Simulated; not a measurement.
YSb:

```
CELL_PARAMETERS angstrom
0.00000 3.09500 3.09500
3.09500 0.00000 3.09500
3.09500 3.09500 0.00000
ATOMIC_POSITIONS crystal
Sb 0.00000 0.00000 0.00000
Y 0.50000 0.50000 0.50000
```

Base run:

```yaml
Program: an electronic-structure code
Functional: PBEsol
Potentials_or_basis: built-in PAW
Cutoff: 420 eV
Density_cutoff: 1680 eV
k_mesh: 8 × 8 × 8
Occupations: fermi-dirac, width 0.05 eV
Spin: no spin polarisation
Hubbard_terms: Y d U = 5 eV
```

Its results: band gap on the k mesh 0.36 eV, indirect (least direct gap 1.46 eV); pressure 4.8 GPa.

Question: The run is repeated on the same cell with these changes: hubbard terms from Y d U = 5 eV to Y d U = 1 eV. What comes out?

Answer: Band gap on the k mesh none (metal or under the smearing width); pressure -0.9 GPa.

Caveats: the PAW data sets come from PBE, with cores solved anew for the run's functional, which leaves a small shift of forces and pressure; the U is typed as a test and isn't derived for this compound; spin-orbit coupling is left out, which moves the levels of the heavy elements (some runs); U without spin polarisation on a metal has little footing (some runs).

Not every run made on this cell is shown here.

Time and hardware: of two timed runs behind this (PBEsol+U band structure; inputs of 2 atoms), the shorter needed 3.8 s of wall time and the longer 4 s, on 2 threads of Arm Neoverse V1. The hosts were shared with other jobs. The program was a development build.
